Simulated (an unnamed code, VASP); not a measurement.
**One calculation of SiRu, two programs**

Contents of INCAR:

```
SYSTEM = SiRu
PREC = Accurate
ENCUT = 520
EDIFF = 1E-6
ISMEAR = 0
SIGMA = 0.15
LREAL = .FALSE.
LASPH = .TRUE.
NELM = 100
ALGO = Fast
ISIF = 2
LWAVE = .FALSE.
LCHARG = .TRUE.
LELF = .TRUE.
LVHAR = .TRUE.
NBANDS = 16
```

Contents of KPOINTS:

```
regular mesh
0
G
  16 16 16
  0 0 0
```

File POSCAR:

```
SiRu
1.0
    2.9161240700      0.0000000000      0.0546773263
    0.0000000000      2.9161240700      0.0000000000
    0.0546773263      0.0000000000      2.9161240700
Si Ru
1 1
Direct
    0.5000000000      0.5000000000      0.5000000000
    0.0000000000      0.0000000000      0.0000000000
```

Input for the unnamed code:

```yaml
crystal:
  lattice:
    - [2.91612407, 0.0, 0.0546773263]
    - [0.0, 2.91612407, 0.0]
    - [0.0546773263, 0.0, 2.91612407]
  atoms:
    - { symbol: Si, position: [0.5, 0.5, 0.5] }
    - { symbol: Ru, position: [0.0, 0.0, 0.0] }
basis:
  ecutwfc: 420
kpoints:
  mp_grid: { grid: [16, 16, 16] }
hamiltonian:
  xc: lda
scf:
  occupations: { method: gaussian, width: 0.15 }
output:
  forces: true
  stress: true
  eigenvalues: true
```

Change from the starting cell: strain +0.0375 x Voigt [0, 0, 0, 0, 1, 0], atoms carried along.

Alike in both runs: task single point; functional LDA; k mesh 16 × 16 × 16; occupations gaussian, width 0.15 eV; no spin polarisation.

```csv
,VASP,unnamed code
version,VASP 6.6.1,unnamed code
potentials or method,"VASP PAW LDA potentials, release 64 (Si, Ru_pv)","scalar-relativistic, plane waves, PAW"
plane-wave cutoff (eV),520,420
valence electrons in the cell,18,20
```

The unnamed code gave:

* gap on the k mesh at the Fermi level (eV): none
* pressure (GPa): -6.0
* largest component of the traceless stress (GPa): 2.92

Problem. What did VASP give for the same quantities?

Solution. gap on the k mesh at the Fermi level (eV): none; pressure (GPa): -5.3; largest component of the traceless stress (GPa): 2.98.

A gap of «none» marks a metal or a gap that the smearing closes. The two sets of potentials don't hold the same shells in valence.
